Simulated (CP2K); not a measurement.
**PtS: band structure with r2SCAN**

Crystal: PtS.

```
CELL_PARAMETERS angstrom
3.49446 0.00000 0.00000
0.00000 3.49446 0.00000
0.00000 0.00000 6.11629
ATOMIC_POSITIONS crystal
Pt 0.00000 0.50000 0.00000
Pt 0.50000 0.00000 0.50000
S 0.00000 0.00000 0.25000
S 0.00000 0.00000 0.75000
```

The cell comes from a database or a generator and needn't be the stable form of this composition.

```json
{"Program": "CP2K 2026.2", "Task": "band structure", "Functional": "r2SCAN", "Potentials or basis": "POTENTIAL_UZH Pt GTH-SCAN-q18, S GTH-SCAN-q6; TZVP-MOLOPT-SCAN-GTH basis", "Density cutoff": "9184 eV", "k mesh": "8 × 8 × 5", "Occupations": "fermi-dirac, width 0.0259 eV", "Spin": "no spin polarisation", "SCF solver": "diagonalisation with k points", "Quickstep method": "GPW", "EPS_DEFAULT": "1.0E-9", "EPS_SCF": "1.0E-6", "MAX_SCF": "100", "SCF_GUESS": "ATOMIC", "k points reduced by the point group": "yes", "Mesh centred on Gamma": "yes", "CHOLESKY": "OFF", "EPS_EIGVAL": "1.0E-7", "MIXING METHOD": "BROYDEN_MIXING", "MIXING ALPHA": "0.4", "NBUFFER": "8", "NGRIDS": "5", "Basis sets": "Pt TZVP-MOLOPT-SCAN-GTH-q18, S TZVP-MOLOPT-SCAN-GTH-q6", "Potentials": "Pt GTH-SCAN-q18 of POTENTIAL_UZH, S GTH-SCAN-q6 of POTENTIAL_UZH", "ADDED_MOS": "[20]", "Points a segment of the path (NPOINTS)": "8", "Bands added on the path": "4", "MPI ranks": "4", "REL_CUTOFF (Ry)": "60 Ry", "MIXING BETA (1/bohr)": "1.5 1/bohr", "CUTOFF of the grids": "675 Ry"}
```

The pressure is 1.9 GPa. The band gap on the k mesh is 0.60 eV, direct and the band gap along the path is 0.60 eV, direct. The mulliken charges are Pt +0.11; S -0.11 e.

Stress tensor (GPa, compression positive):
```
1.57 0.00 0.00
0.00 1.57 0.00
0.00 0.00 2.70
```

Levels at the corners of the path, in eV from the valence-band top:
| point | band 22 | band 23 | band 24 | band 25 | band 26 | band 27 |
| --- | --- | --- | --- | --- | --- | --- |
| Γ | -2.01 | -1.85 | -1.66 | 3.61 | 3.61 | 3.95 |
| X | -0.95 | -0.41 | -0.39 | 1.65 | 2.78 | 2.94 |
| M | -1.91 | 0.00 | 0.00 | 0.60 | 1.80 | 4.44 |
| Γ | -2.01 | -1.85 | -1.66 | 3.61 | 3.61 | 3.95 |
| Z | -2.02 | -0.35 | -0.35 | 1.65 | 1.65 | 6.09 |
| R | -1.90 | -1.86 | -0.48 | 2.23 | 3.65 | 4.33 |
| A | -1.14 | -0.19 | -0.19 | 1.88 | 1.88 | 3.89 |
| Z | -2.02 | -0.35 | -0.35 | 1.65 | 1.65 | 6.09 |
| X | -0.95 | -0.41 | -0.39 | 1.65 | 2.78 | 2.94 |
| R | -1.90 | -1.86 | -0.48 | 2.23 | 3.65 | 4.33 |
| M | -1.91 | 0.00 | 0.00 | 0.60 | 1.80 | 4.44 |
| A | -1.14 | -0.19 | -0.19 | 1.88 | 1.88 | 3.89 |

It took 28 s on 4 MPI ranks on Arm Neoverse V2 (shared host).

Caveat: Mulliken charges move with the basis; spin-orbit coupling is left out, which moves the levels of the heavy elements; the basis of atomic orbitals isn't converged, which shifts pressures, moduli and gaps. r2SCAN opens gaps a little over a GGA but as a rule still falls short of measured ones.
